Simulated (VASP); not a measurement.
# CrCuO₂: convergence, magnetic anisotropy

CrCuO₂, R-3m (no. 166), 4 atoms in the cell. PBE, DFT+U, spin-orbit coupling, magnetic anisotropy; PAW potentials Cu, Cr_pv, O (PBE set). VASP 6.6.1.

Wanted: anisotropy within 0.03 meV per magnetic atom.

U: 4 eV on Cu d, 6 eV on Cr d; LDAUTYPE: 2.

POSCAR:
```
CrCuO2
1.0
    1.4867000000      0.8583466452      5.7000000000
   -1.4867000000      0.8583466452      5.7000000000
    0.0000000000     -1.7166932904      5.7000000000
Cu Cr O
1 1 2
Direct
    0.0000000000      0.0000000000      0.0000000000
    0.5000000000      0.5000000000      0.5000000000
    0.8920800000      0.8920800000      0.8920800000
    0.1079200000      0.1079200000      0.1079200000
```

The series start from Method: self-consistent; Symmetry (ISYM): -1; SCF threshold (eV): 1e-7; Cutoff (eV): 400; Smearing width (eV): 0.05; k-point spacing (1/Å): 0.4. Each series keeps the choices made before it, and each single choice may use up half of a tolerance. Times cover all steps of a run.

## Method

| Method | Anisotropy, largest deviation (meV per magnetic atom) | Time (s) |
|---|---|---|
| self-consistent | 0.000 | 1185 |
| fixed density | 0.040 | 350 |

Chosen: self-consistent; no other choice that stays within half of the tolerance saves 30 % of the time.

## Symmetry (ISYM)

| Symmetry (ISYM) | Anisotropy, largest deviation (meV per magnetic atom) | Time (s) |
|---|---|---|
| -1 | 0.000 | 1185 |
| 2 | 0.000 | 256 |

Chosen: 2, the fastest of those that stay within half of the tolerance.

## SCF threshold (eV)

| SCF threshold (eV) | Anisotropy, largest deviation (meV per magnetic atom) | Time (s) |
|---|---|---|
| 1e-5 | 0.001 | 175 |
| 1e-6 | 0.000 | 239 |
| 1e-7 | 0.000 | 256 |
| 1e-8 (reference) | 0.000 | 273 |

Chosen: 1e-5, the loosest value from which every tighter one stays within half of the tolerance.

## Cutoff (eV)

| Cutoff (eV) | Anisotropy, largest deviation (meV per magnetic atom) |
|---|---|
| 300 | 0.003 |
| 350 | 0.003 |
| 400 | 0.000 |
| 450 | 0.001 |
| 520 | 0.001 |
| 600 (reference) | 0.000 |

Chosen: 300.

## Smearing width (eV)

| Smearing width (eV) | Anisotropy, largest deviation (meV per magnetic atom) | Time (s) |
|---|---|---|
| 0.2 | 0.000 | 127 |
| 0.1 | 0.000 | 119 |
| 0.05 | 0.000 | 131 |
| 0.02 (reference) | 0.000 | 133 |

Chosen: 0.2.

The looser choice saves no time here (127 s against 133 s for 0.02).

## k-point spacing (1/Å)

| k-point spacing (1/Å) | Anisotropy, largest deviation (meV per magnetic atom) |
|---|---|
| 0.5 | 0.001 |
| 0.4 | 0.002 |
| 0.3 | 0.001 |
| 0.24 | 0.000 |
| 0.19 (reference) | 0.000 |

Chosen: 0.5.

A joint check of all choices isn't shown.

## The input

INCAR.step1:
```
SYSTEM = CrCuO2
PREC = Accurate
ENCUT = 300
EDIFF = 1E-5
NELM = 200
ALGO = Normal
ISMEAR = 0
SIGMA = 0.2
LREAL = .False.
LASPH = .True.
LMAXMIX = 4
LORBIT = 11
LWAVE = .False.
LCHARG = .True.
GGA = PE
GGA_COMPAT = .False.
ISYM = 2
LDAU = .True.
LDAUTYPE = 2
LDAUL = 2 2 -1
LDAUU = 4 6 0
LDAUJ = 0 0 0
LDAUPRINT = 1
ISPIN = 2
MAGMOM = 0 4 0 0
NBANDS = 28
```

INCAR.step2, as INCAR.step1 but for:
```
- LCHARG = .True.
- ISPIN = 2
- MAGMOM = 0 4 0 0
- NBANDS = 28
+ LCHARG = .False.
+ LSORBIT = .True.
+ LORBMOM = .True.
+ MAGMOM = 0 0 0 0 0 4 0 0 0 0 0 0
+ SAXIS = 0 0 1
+ ICHARG = 1
+ NBANDS = 55
```

INCAR.step3, as INCAR.step2 but for:
```
- SAXIS = 0 0 1
+ SAXIS = 1 0 0
```

KPOINTS:
```
Automatic mesh
0
Gamma
  5 5 5
  0 0 0
```

Commands (each step's output is kept before the next begins):
```
cat potpaw_PBE.64/Cu/POTCAR potpaw_PBE.64/Cr_pv/POTCAR potpaw_PBE.64/O/POTCAR > POTCAR
cp INCAR.step1 INCAR
mpirun -np 8 vasp_std > vasp.out
cp INCAR.step2 INCAR
mpirun -np 8 vasp_ncl > vasp.out
cp INCAR.step3 INCAR
mpirun -np 8 vasp_ncl > vasp.out
```

Limits: The dipole interaction of the moments (shape anisotropy) isn't included; these are results with U (4 eV on Cu d, 6 eV on Cr d); one Cr atom in the cell forces ferromagnetic order, where such compounds are often antiferromagnetic.

The chosen input took VASP 6.6.1 53 s on 8 cores (Intel Xeon 6975P-C (Granite Rapids)), a shared host.

## An input that fails: too few bands

VASP's message: The number of bands is not sufficient to hold all electrons. I am sorry, but this calculation does not make sense. If you want to calculate only selected states, you need to set either EFERMI or EREF. EREF specifies around which energy states are supposed to be calculated. I found NBANDS = 24, NELECT = ….

Directions run: 2 becomes 0.

Changes against the starting input:
```
(step 2)
- NELM = 200
- NBANDS = 55
+ NELM = 60
+ NBANDS = 22
```
